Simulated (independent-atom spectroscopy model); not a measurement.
Microprobe k-ratios of Ba₂YbRuO₆

Material: Ba₂YbRuO₆, density 7.206 g/cm³ (from a DFT-relaxed cell). k-ratios are calculated against notional pure-element standards by Monte Carlo with 8000 tracks; absorption is included, secondary fluorescence is not, and H to Be give no line. Absorption of lines under 1 keV comes from tables that are poor there, so their k-ratios are uncertain by tens of per cent; lines near an edge of the matrix are ill-defined too.

Input settings:

```yaml
task: "epma"
elements: ["Ba", "Yb", "Ru", "O"]
counts: [2, 1, 1, 6]
density: 7.206   # g/cm^3
beam_energy: 25.0   # keV
take_off_angle: 40   # deg
```

Beam 25 keV at normal incidence, take-off angle 40°.

| line | mass share (%) | k-ratio | k / mass fraction | escaping fraction | mean depth (nm) |
| --- | --- | --- | --- | --- | --- |
| Ba Lα | 42.6 | 0.372 | 0.87 | 0.78 | 520 |
| Yb Lα | 26.8 | 0.233 | 0.87 | 0.88 | 470 |
| Ru Lα | 15.7 | 0.109 | 0.70 | 0.50 | 560 |
| O Kα | 14.9 | 0.0490 | 0.33 | 0.10 | 620 |

Run: 1.3 s of CPU time on 1 thread of Intel(R) Xeon(R) Processor @ 2.60GHz (shared host), peak memory 0.87 GiB. The time includes the standards where they had not yet been cached.
